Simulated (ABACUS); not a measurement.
Crystal: VO2.

```
V O
1.0
     5.43648    0.00000    0.00000
     0.00000    4.50496    0.00000
    -2.03680    0.00000    5.03763
V O
4 8
Direct
  0.24917 0.00422 0.24518
  0.75083 0.50422 0.25482
  0.75083 0.99578 0.75482
  0.24917 0.49578 0.74518
  0.40081 0.29863 0.10095
  0.59919 0.79863 0.39905
  0.59919 0.70137 0.89905
  0.40081 0.20137 0.60095
  0.10015 0.79831 0.90094
  0.89985 0.29831 0.59906
  0.89985 0.20169 0.09906
  0.10015 0.70169 0.40094
```

The cell is a database's computed one.

* Program: ABACUS 3.10.1
* Task: single point
* Functional: PBE
* Potentials or basis: PseudoDojo NC SR 0.4.1 PBE standard
* Cutoff: 1143 eV
* Density cutoff: 4572 eV
* Basis: plane waves
* k mesh: 5 × 6 × 5
* Occupations: fermi-dirac, width 0.05 eV
* Spin: collinear spin, ferromagnetic start
* Starting moments: [2.0, 2.0, 2.0, 2.0, 0.0, 0.0, 0.0, 0.0, 0.0, 0.0, 0.0, 0.0] μB

On this cell: pressure -8.7 GPa; largest force 0.307 eV/Å; net moment 4.00 μB per cell; band gap on the k mesh none (metal or under the smearing width).

The same run follows on a disturbed copy (atoms moved at random, drawn with an rms of 0.05 Å):

```
V O
1.0
     5.43648    0.00000    0.00000
     0.00000    4.50496    0.00000
    -2.03680    0.00000    5.03763
V O
4 8
Direct
  0.25418 0.01027 0.23954
  0.74849 0.49866 0.25330
  0.75389 0.99169 0.75785
  0.25267 0.50442 0.74081
  0.40249 0.29876 0.10916
  0.60489 0.79417 0.40714
  0.60401 0.69885 0.89434
  0.40526 0.21196 0.59830
  0.09587 0.80754 0.90423
  0.89330 0.30029 0.59618
  0.89645 0.20981 0.09706
  0.09664 0.70652 0.38695
```

**Question.** What does the disturbed cell give?

**Answer.** The energy (extrapolated to zero smearing) moves by +12.5 meV/atom; pressure -7.9 GPa; largest force 1.008 eV/Å; net moment 4.00 μB per cell; band gap on the k mesh none (metal or under the smearing width).

Forces on the atoms (eV/Å):
```
V   -0.617 -0.434  0.560
V    0.530  0.050  0.746
V    0.215  0.458 -0.269
V   -0.090 -0.149 -0.840
O    0.521  0.616 -0.604
O   -0.322  0.539 -0.168
O   -0.772 -0.106  0.315
O   -0.256 -0.300  0.255
O    0.485 -0.221 -0.321
O    0.465  0.324 -0.269
O    0.167 -0.413 -0.164
O   -0.327 -0.365  0.760
```

Stress tensor (GPa, compression positive):
```
 -7.50   0.89  -7.90
  0.89  -2.31  -0.17
 -7.90  -0.17 -13.84
```

Caveats: there are fewer bands than atomic start orbitals, so a level may be missed at k points of high symmetry; semilocal functionals often make such compounds metallic where correlation or magnetic order opens a gap, which also shifts bond lengths.

Of two timed runs behind this (PBE single point; inputs of 12 atoms), the shorter took 7 min of wall time and the longer 15 min, on 4 MPI ranks of Intel Xeon 6975P-C (Granite Rapids). Launch command: `OMP_NUM_THREADS=1 mpirun -np 4 abacus > log`. The hosts were shared, so the times are rough.
